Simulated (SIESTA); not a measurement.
# CaS (Oldhamite) (Fm-3m) in SIESTA: further runs, part 2 of 2

SIESTA 5.4.2. Earlier steps stand in the parts before.

### Step 3. Single point, LDA, 21.60 Å³/atom

File CaS.fdf:

```
SystemName                      Oldhamite
SystemLabel                     CaS
NumberOfSpecies                 2
NumberOfAtoms                   2
%block ChemicalSpeciesLabel
  1  20 Ca
  2  16 S
%endblock ChemicalSpeciesLabel

LatticeConstant                 1.0 Ang
%block LatticeVectors
     0.0000000000     2.7849633071     2.7849633071
     2.7849633071     0.0000000000     2.7849633071
     2.7849633071     2.7849633071     0.0000000000
%endblock LatticeVectors
AtomicCoordinatesFormat         Fractional
%block AtomicCoordinatesAndAtomicSpecies
     0.0000000000     0.0000000000     0.0000000000  1  Ca
     0.5000000000     0.5000000000     0.5000000000  2  S
%endblock AtomicCoordinatesAndAtomicSpecies

%block kgrid.MonkhorstPack
    8   0   0  0.0
    0   8   0  0.0
    0   0   8  0.0
%endblock kgrid.MonkhorstPack
XC.Functional                   LDA
XC.Authors                      PW92
PAO.BasisSize                   DZP
PAO.EnergyShift                 0.003 Ry
Mesh.Cutoff                     800 Ry
OccupationFunction              FD
ElectronicTemperature           0.05 eV
MaxSCFIterations                120
SCF.MustConverge                false
SCF.Mixer.Method                Pulay
SCF.Mixer.Weight                0.25
SCF.Mixer.History               8
SCF.DM.Tolerance                5.0e-05
SCF.H.Tolerance                 1.0e-03 eV
WriteForces                     true
Charge.Mulliken                 end
%block PAO.Basis
  Ca 5
  n=3 0 2
    3.561 0.000
  n=4 0 2
    9.500 0.000
  n=3 1 2
    4.098 0.000
  n=4 1 1
    9.500
  n=3 2 1
    7.000
%endblock PAO.Basis
```

Potentials or basis: PseudoDojo 0.4 standard (LDA files), DZP (energy shift 0.003 Ry; two zetas on semicore shells; d shell added on Ca).

The run is started by

```sh
$ siesta < CaS.fdf > CaS.out 2>&1
```

Results (log left out):

```
Free energy            : -1357.5280 eV
Pressure               : -0.1 GPa
Band gap on the k mesh : 2.00 eV, indirect (least direct gap 2.88 eV)
```

Caveat: the basis of atomic orbitals isn't converged, which shifts pressures, moduli and gaps.

### Step 4. Single point, LDA, 22.06 Å³/atom

CaS.fdf: that of step 3 with these lines changed.

```diff
@@ -11,5 +11,5 @@
 %block LatticeVectors
-     0.0000000000     2.7849633071     2.7849633071
-     2.7849633071     0.0000000000     2.7849633071
-     2.7849633071     2.7849633071     0.0000000000
+     0.0000000000     2.8045763709     2.8045763709
+     2.8045763709     0.0000000000     2.8045763709
+     2.8045763709     2.8045763709     0.0000000000
 %endblock LatticeVectors
```

The run is started by

```sh
$ siesta CaS.fdf > CaS.out 2>&1
```

Results (log left out):

```
Free energy            : -1357.5233 eV
Pressure               : -1.5 GPa
Band gap on the k mesh : 2.06 eV, indirect (least direct gap 2.93 eV)
```

Caveat: the basis of atomic orbitals isn't converged, which shifts pressures, moduli and gaps.

### Step 5. Single point, LDA, 22.52 Å³/atom

CaS.fdf: that of step 4 with these lines changed.

```diff
@@ -11,5 +11,5 @@
 %block LatticeVectors
-     0.0000000000     2.8045763709     2.8045763709
-     2.8045763709     0.0000000000     2.8045763709
-     2.8045763709     2.8045763709     0.0000000000
+     0.0000000000     2.8239188882     2.8239188882
+     2.8239188882     0.0000000000     2.8239188882
+     2.8239188882     2.8239188882     0.0000000000
 %endblock LatticeVectors
```

The run is started by

```sh
$ siesta CaS.fdf > CaS.out 2>&1
```

The run converged. Its results:

| Item | Value |
| --- | --- |
| Free energy | -1357.5112 eV |
| Pressure | -2.7 GPa |
| Band gap on the k mesh | 2.12 eV, indirect (least direct gap 2.98 eV) |

Caveat: the basis of atomic orbitals isn't converged, which shifts pressures, moduli and gaps.

### Step 6. Single point, LDA, 22.98 Å³/atom

CaS.fdf: that of step 5 with these lines changed.

```diff
@@ -11,5 +11,5 @@
 %block LatticeVectors
-     0.0000000000     2.8239188882     2.8239188882
-     2.8239188882     0.0000000000     2.8239188882
-     2.8239188882     2.8239188882     0.0000000000
+     0.0000000000     2.8430000000     2.8430000000
+     2.8430000000     0.0000000000     2.8430000000
+     2.8430000000     2.8430000000     0.0000000000
 %endblock LatticeVectors
```

Potentials or basis: PseudoDojo 0.4 standard (LDA files), DZP (energy shift 0.003 Ry; two zetas on semicore shells; d shell added on Ca).

The run is started by

```sh
$ siesta < CaS.fdf > CaS.out 2>&1
```

It converged, with:

```yaml
Free_energy: -1357.4927 eV
Pressure: -3.7 GPa
Band_gap_on_the_k_mesh: 2.18 eV, indirect (least direct gap 3.02 eV)
```

Caveat: the basis of atomic orbitals isn't converged, which shifts pressures, moduli and gaps.

### Step 7. Single point, LDA, 23.44 Å³/atom

CaS.fdf: that of step 6 with these lines changed.

```diff
@@ -11,5 +11,5 @@
 %block LatticeVectors
-     0.0000000000     2.8430000000     2.8430000000
-     2.8430000000     0.0000000000     2.8430000000
-     2.8430000000     2.8430000000     0.0000000000
+     0.0000000000     2.8618283633     2.8618283633
+     2.8618283633     0.0000000000     2.8618283633
+     2.8618283633     2.8618283633     0.0000000000
 %endblock LatticeVectors
```

The run is started by

```sh
$ siesta CaS.fdf > CaS.out 2>&1
```

Results (log left out):

```yaml
Free_energy: -1357.4683 eV
Pressure: -4.7 GPa
Band_gap_on_the_k_mesh: 2.23 eV, indirect (least direct gap 3.06 eV)
```

Caveat: the basis of atomic orbitals isn't converged, which shifts pressures, moduli and gaps.

### Step 8. Single point, LDA, 23.90 Å³/atom

CaS.fdf: that of step 7 with these lines changed.

```diff
@@ -11,5 +11,5 @@
 %block LatticeVectors
-     0.0000000000     2.8618283633     2.8618283633
-     2.8618283633     0.0000000000     2.8618283633
-     2.8618283633     2.8618283633     0.0000000000
+     0.0000000000     2.8804121851     2.8804121851
+     2.8804121851     0.0000000000     2.8804121851
+     2.8804121851     2.8804121851     0.0000000000
 %endblock LatticeVectors
```

The run is started by

```sh
$ siesta CaS.fdf > CaS.out 2>&1
```

The run converged. Its results:

```
Free energy            : -1357.4389 eV
Pressure               : -5.5 GPa
Band gap on the k mesh : 2.28 eV, indirect (least direct gap 3.09 eV)
```

Caveat: the basis of atomic orbitals isn't converged, which shifts pressures, moduli and gaps.

### Step 9. Single point, LDA, 24.36 Å³/atom

CaS.fdf: that of step 8 with these lines changed.

```diff
@@ -11,5 +11,5 @@
 %block LatticeVectors
-     0.0000000000     2.8804121851     2.8804121851
-     2.8804121851     0.0000000000     2.8804121851
-     2.8804121851     2.8804121851     0.0000000000
+     0.0000000000     2.8987592541     2.8987592541
+     2.8987592541     0.0000000000     2.8987592541
+     2.8987592541     2.8987592541     0.0000000000
 %endblock LatticeVectors
```

Potentials or basis: PseudoDojo 0.4 standard (LDA files), DZP (energy shift 0.003 Ry; two zetas on semicore shells; d shell added on Ca).

The run is started by

```sh
$ siesta CaS.fdf > CaS.out 2>&1
```

It converged, with:

```
Free energy            : -1357.4047 eV
Pressure               : -6.3 GPa
Band gap on the k mesh : 2.33 eV, indirect (least direct gap 3.12 eV)
```

Caveat: the basis of atomic orbitals isn't converged, which shifts pressures, moduli and gaps.

### Step 10. Equation of state, LDA

Potentials or basis: PseudoDojo 0.4 standard (LDA files), DZP (energy shift 0.003 Ry; two zetas on semicore shells; d shell added on Ca).

No new run: the results of the series are fitted here.

What came out:

| Property | Result |
| --- | --- |
| Equilibrium volume | 21.56 Å³/atom (rough: see the caveat) |
| Bulk modulus | 68 GPa (rough) |

Energy against volume, from the lowest point:
```csv
volume (Å³/atom),energy (meV/atom)
21.600,0.00
22.060,2.35
22.519,8.38
22.979,17.63
23.439,29.82
23.898,44.55
24.358,61.61
```

Caveat: the minimum lies near or beyond the end of the volumes run; the basis of atomic orbitals isn't converged, which shifts pressures, moduli and gaps.

### Step 11. The reference run

An earlier run on the cell as given: functional PBEsol; potentials or basis PseudoDojo 0.4 standard (PBEsol files); basis DZP (energy shift 0.003 Ry; two zetas on semicore shells; d shell added on Ca); grid cutoff 800 Ry; energy shift 0.003 Ry; k mesh 8 × 8 × 8; occupations fermi-dirac, width 0.05 eV; no spin polarisation.

- Pressure: -1.6 GPa
- Band gap on the k mesh: 2.26 eV, indirect (least direct gap 3.10 eV)
- Hirshfeld charges: Ca +0.17; S -0.17 e
- Voronoi charges: Ca +0.22; S -0.22 e

### Step 12. Overview

```csv
task,level,potentials or basis,gap on the mesh (eV),pressure (GPa)
band structure,vdW-DF-cx,"PseudoDojo 0.4 standard (PBE files), DZP (energy shift 0.003 Ry; two zetas on semicore shells; d shell added on Ca)",2.32,-1.0
equation of state,LDA,"PseudoDojo 0.4 standard (LDA files), DZP (energy shift 0.003 Ry; two zetas on semicore shells; d shell added on Ca)",-,-
single point,PBEsol,"PseudoDojo 0.4 standard (PBEsol files), DZP (energy shift 0.003 Ry; two zetas on semicore shells; d shell added on Ca)",2.26,-1.6
```

Alike in all rows: no spin polarisation; cell as given; k mesh 8 × 8 × 8; smearing fermi-dirac 0.05 eV; grid cutoff 800 Ry; energy shift 0.003 Ry.

Caveats: the basis of atomic orbitals isn't converged, which shifts pressures, moduli and gaps; the potentials were made for another functional, which shifts forces and pressure (some runs); the minimum lies near or beyond the end of the volumes run (some runs).

Absolute energies hang on the potentials; compare differences alone.
